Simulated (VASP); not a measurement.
A run of VASP 6.6.1 is set up as follows.

INCAR

```
ALGO = Fast
EDIFF = 1E-7
ENCUT = 520
GGA = PE
ISIF = 2
ISMEAR = 0
LASPH = True
LCHARG = True
LELF = True
LREAL = False
LVHAR = True
LWAVE = False
NBANDS = 70
NELECT = 114.0
NELM = 100
PREC = Accurate
SIGMA = 0.02
```

KPOINTS

```
k-points
0
Gamma
  3 3 3
```

The input POSCAR:

```
AgSn4O8
1.0
   -4.8265175878      0.0000000000      3.2381666811
    4.8265175878      0.0000000000      3.2381666811
    0.0000000000      4.8283675482     -3.2381666811
Sn O Ag
4 8 1
Direct
    0.2297085471      0.7898063714      0.5243442995
    0.7644214488      0.2064087718      0.4756555869
    0.0122123154      0.0068736836      0.0156485601
    0.4901762130      0.4975946051     -0.0156556019
    0.0154326565      0.3316086513      0.3053893444
    0.4487126660      0.7887072833      0.2770737701
    0.9281373447      0.7828922508      0.2248262977
    0.4456991924      0.1983610282      0.1342689829
    0.5630541256      0.8124579615      0.8657193054
    0.0570183060      0.2043497903      0.7751653043
    1.0105901226      0.6726769232      0.7229261164
    0.5251778656      0.2110818383      0.6946068141
    0.5411773688      0.5422131052      0.4999884487
```

Potentials or basis: VASP PAW PBE potentials, release 64 (Sn_d, O, Ag).

Command:

```bash
$ cat potpaw_PBE.64/Sn_d/POTCAR potpaw_PBE.64/O/POTCAR potpaw_PBE.64/Ag/POTCAR > POTCAR
$ mpirun -np 1 vasp_std > vasp.out
```

(1) Estimate the band gap on the k mesh.

(2) What does it give for the largest force?

## Answers

(1) 0.12 eV, indirect (least direct gap 0.97 eV).

(2) 0.174 eV/Å.

Caveat: the k mesh is coarse (spacing up to 0.45 Å⁻¹), so the values aren't converged; the cell carries a net charge on a neutralising background, which shifts energy and pressure; the cell is charged against a uniform background, so pressure and absolute levels hang on convention; spin-orbit coupling is left out, which moves the levels of the heavy elements.

The PBE single point behind this (13 atoms in its input) took 2.6 min of wall time on one MPI rank of Intel Xeon 6975P-C (Granite Rapids). The host was shared with other jobs.
